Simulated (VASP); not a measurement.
Crystal: YSb.

```xyz
2
Lattice="0.0000 3.0950 3.0950 3.0950 0.0000 3.0950 3.0950 3.0950 0.0000" Properties=species:S:1:pos:R:3 pbc="T T T"
Y     3.0950    3.0950    3.0950
Sb    0.0000    0.0000    0.0000
```

```yaml
Program: VASP 6.6.1
Task: relaxation of cell and atoms
Functional: PBEsol
Potentials_or_basis: VASP PAW PBE potentials, release 64 (Y_sv, Sb)
Cutoff: 600 eV
k_mesh: 10 × 10 × 10
Occupations: methfessel-paxton, width 0.1 eV
Spin: no spin polarisation
```

At the start: pressure -2.1 GPa; volume 29.65 Å³/atom.

Where does the relaxation end?

Over 3 steps the energy falls by 6.9 meV/atom and the volume is 28.63 Å³/atom (-3.4 %); space group Fm-3m (No. 225, to 0.05 Å).

The path:
| step | energy change (eV) | largest force (eV/Å) | pressure (GPa) | volume (Å³) |
| --- | --- | --- | --- | --- |
| 1 | 0.0000 | 0.0000 | -2.11 | 59.29 |
| 2 | -0.0081 | 0.0000 | 1.50 | 56.01 |
| 3 | -0.0139 | 0.0000 | 0.01 | 57.26 |

Final structure:
```
Y Sb
1.0
     0.00000    3.05914    3.05914
     3.05914    0.00000    3.05914
     3.05914    3.05914    0.00000
Y Sb
1 1
Direct
  0.50000 0.50000 0.50000
  0.00000 0.00000 0.00000
```

Caveat: the PAW data sets were made with another functional, which shifts forces and pressure a little.

The PBEsol cell relaxation behind this (2 atoms in its input) took 57 s on one MPI rank of Intel Xeon 6975P-C (Granite Rapids). The command was `mpirun -np 1 vasp_std > vasp.out`. The host was shared, so the time is rough.
